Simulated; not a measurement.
Crystal: TiAu.

```xyz
4
Lattice="4.6151 0.0000 0.0000 0.0000 2.9552 0.0000 0.0000 0.0000 4.9475" Properties=species:S:1:pos:R:3 pbc="T T T"
Au    3.4613    1.4776    3.3440
Au    1.1538    1.4776    1.6035
Ti    3.4613    0.0000    0.8896
Ti    1.1538    0.0000    4.0579
```

The cell is a database's computed one.

Base run:

```yaml
Program: an electronic-structure code
Functional: PBEsol
Potentials_or_basis: all-electron LAPW, scalar-relativistic
Cutoff: 229 eV (chosen from the basis error)
Basis_error_allowed: 0.002 eV/atom
k_mesh: 6 × 9 × 6
Occupations: fermi-dirac, width 0.05 eV
Spin: no spin polarisation
```

Its results: pressure -5.9 GPa; largest force 0.330 eV/Å.

Q: The run is repeated on the same cell with these changes: functional from PBEsol to r2SCAN. What comes out?

A: Pressure -2.5 GPa; largest force 0.362 eV/Å.

Time and hardware: of two timed runs behind this (inputs of 4 atoms), the shorter needed 63 s of wall time and the longer 72 s, on 2 threads of Arm Neoverse V1. The hosts were shared, so the times are rough. The program was a development build.
